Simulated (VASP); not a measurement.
Here is a VASP 6.6.1 calculation.

Contents of INCAR:

```
ALGO = Normal
EDIFF = 1E-7
ENCUT = 520
GGA_COMPAT = F
ISIF = 2
ISMEAR = -1
LASPH = T
LCHARG = F
LMAXMIX = 4
LMIXTAU = T
LORBIT = 11
LREAL = F
LSORBIT = T
LWAVE = F
MAGMOM = 0 0 0 0 0 0 0 0 0 0 0 0
METAGGA = R2SCAN
NBANDS = 64
NELM = 100
PREC = Accurate
SIGMA = 0.05
```

File KPOINTS:

```
k-points
0
Gamma
  5 5 5
```

The input POSCAR:

```
ScGa3
1.0
    4.0950000000      0.0000000000      0.0000000000
    0.0000000000      4.0950000000      0.0000000000
    0.0000000000      0.0000000000      4.0950000000
Ga Sc
3 1
Direct
    0.5000000000      0.5000000000      0.0000000000
    0.5000000000      0.0000000000      0.5000000000
    0.0000000000      0.5000000000      0.5000000000
    0.0000000000      0.0000000000      0.0000000000
```

File KPOINTS_OPT:

```
path GXMGRX,MR
20
line-mode
reciprocal
 0.0000000000  0.0000000000  0.0000000000  G
 0.0000000000  0.5000000000  0.0000000000  X

 0.0000000000  0.5000000000  0.0000000000  X
 0.5000000000  0.5000000000  0.0000000000  M

 0.5000000000  0.5000000000  0.0000000000  M
 0.0000000000  0.0000000000  0.0000000000  G

 0.0000000000  0.0000000000  0.0000000000  G
 0.5000000000  0.5000000000  0.5000000000  R

 0.5000000000  0.5000000000  0.5000000000  R
 0.0000000000  0.5000000000  0.0000000000  X

 0.5000000000  0.5000000000  0.0000000000  M
 0.5000000000  0.5000000000  0.5000000000  R
```

Potentials or basis: VASP PAW PBE potentials, release 64 (Ga_d, Sc_sv).

The run is started by

```sh
$ cat potpaw_PBE.64/Ga_d/POTCAR potpaw_PBE.64/Sc_sv/POTCAR > POTCAR
$ mpirun -np 1 vasp_ncl > vasp.out
```

Task: Predict the pressure.

Result: -1.3 GPa.

Caveat: the PAW data sets were made with another functional, which shifts forces and pressure a little.

Run time: the r2SCAN band structure with spin-orbit coupling behind this (4 atoms in its input) took 39 min on one MPI rank of Intel Xeon Platinum 8559C (Emerald Rapids). The host was shared, so the time is rough.
